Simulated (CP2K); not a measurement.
**ZnPt under changes of volume**

One of the cells (14.395 Å³/atom); the others are scaled copies at fixed shape and fractional positions:

```
Pt Zn
1.0
     2.86400    0.00000    0.00000
     0.00000    2.86400    0.00000
     0.00000    0.00000    3.51000
Pt Zn
1 1
Direct
  0.00000 0.00000 0.00000
  0.50000 0.50000 0.50000
```

| Item | Value |
| --- | --- |
| Program | CP2K 2026.2 |
| Functional | PBE |
| Potentials or basis | POTENTIAL_UZH Pt GTH-PBE-q18, Zn GTH-PBE-q12; TZVP-MOLOPT-PBE-GTH basis |
| Density cutoff | 6123 eV |
| k mesh | 9 × 9 × 8 |
| Occupations | fermi-dirac, width 0.05 eV |
| Spin | no spin polarisation |

```tsv
volume (Å³/atom)	energy over the lowest point (meV/atom)	pressure (GPa)
13.532	56.27	17.0
13.820	28.46	11.8
14.107	11.42	7.2
14.395	2.23	3.1
14.683	0.00	-0.5
14.971	3.92	-3.8
15.259	?	?
```

**Question.** What does the run at 15.259 Å³/atom give?

**Answer.** Energy over the lowest point 13.27 meV/atom; pressure -6.6 GPa.

Worked out: A Birch-Murnaghan fit of order 3 (a polynomial in V^(-2/3)) to the other rows has its minimum at 14.63 Å³/atom with B0 = V·E''(V) = 168 GPa (rough, since the energies scatter) at fixed shape and positions, which overstates the stiffness. It gives 12.29 meV/atom at 15.259 Å³/atom, against the run's 13.27, and -dE/dV = -5.8 GPa, against -6.6.

Energies are extrapolated to zero smearing.

Caveats: the basis of atomic orbitals isn't converged, which shifts pressures, moduli and gaps.

Time and hardware: 7 timed runs behind this (PBE single point; inputs of 2 atoms) took 86 s to 2.1 min of wall time each (median 98 s), on one thread of Arm Neoverse V2. Launch command: `OMP_NUM_THREADS=1 cp2k.psmp -i znpt_eos.inp -o znpt_eos.out`. The hosts were shared, so the times are rough.
